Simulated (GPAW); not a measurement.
Write an ASE script for GPAW 26.7.0 that does the following.

```
Task                : single point
Functional          : PBE
Potentials or basis : GPAW PAW data sets (gpaw-data 1.2.1)
Cutoff              : 800 eV
Basis               : pw
k mesh              : 10 × 10 × 10
Occupations         : gaussian, width 0.1 eV
Spin                : no spin polarisation
Maxiter             : 150
```

The structure of AgO lies in POSCAR:

```
AgO
1.0
    0.0000000000      2.4080000000      2.4080000000
    2.4080000000      0.0000000000      2.4080000000
    2.4080000000      2.4080000000      0.0000000000
Ag O
1 1
Direct
    0.0000000000      0.0000000000      0.0000000000
    0.7500000000      0.7500000000      0.7500000000
```

The input as run:

run.py

```python
from ase.dft.bandgap import bandgap
from ase.io import read, write
from ase.units import GPa
from gpaw import GPAW, PW

atoms = read('POSCAR')

calc = GPAW(mode=PW(800),
            xc='PBE',
            kpts={'size': (10, 10, 10), 'gamma': True},
            occupations={'name': 'methfessel-paxton', 'order': 0, 'width': 0.1},
            nbands=22,
            convergence={'density': 1e-05, 'energy': 1e-05},
            maxiter=150,
            txt='gpaw.txt')
atoms.calc = calc
energy = atoms.get_potential_energy()
forces = atoms.get_forces()
stress = atoms.get_stress()
calc.write('gs.gpw')
write('result.traj', atoms)
print(f'Energy: {energy:.6f} eV')
print('Forces (eV/A):')
print(forces.round(4))
print('Stress (GPa):', (stress / GPa).round(3))
print('Fermi level:', round(calc.get_fermi_level(), 4), 'eV')
print(f'Gap: {bandgap(calc)[0]:.4f} eV, direct: {bandgap(calc, direct=True)[0]:.4f} eV')
```

Potentials or basis: GPAW PAW data sets (gpaw-data 1.2.1), pw.

Command:

```bash
$ OMP_NUM_THREADS=1 python run.py
```

It gave:

```
Pressure               : 18.2 GPa
Band gap on the k mesh : none (metal or under the smearing width)
```

Caveat: so large a pressure means that the cell lies far from this level's equilibrium, or that cutoff or potentials fall short; an odd number of electrons without spin polarisation forces a metal; a magnetic or distorted state may lie lower.

Run time: 17 s on 1 thread of Intel(R) Xeon(R) 6975P-C (Granite Rapids), with other jobs on the host, peak memory 0.18 GiB.
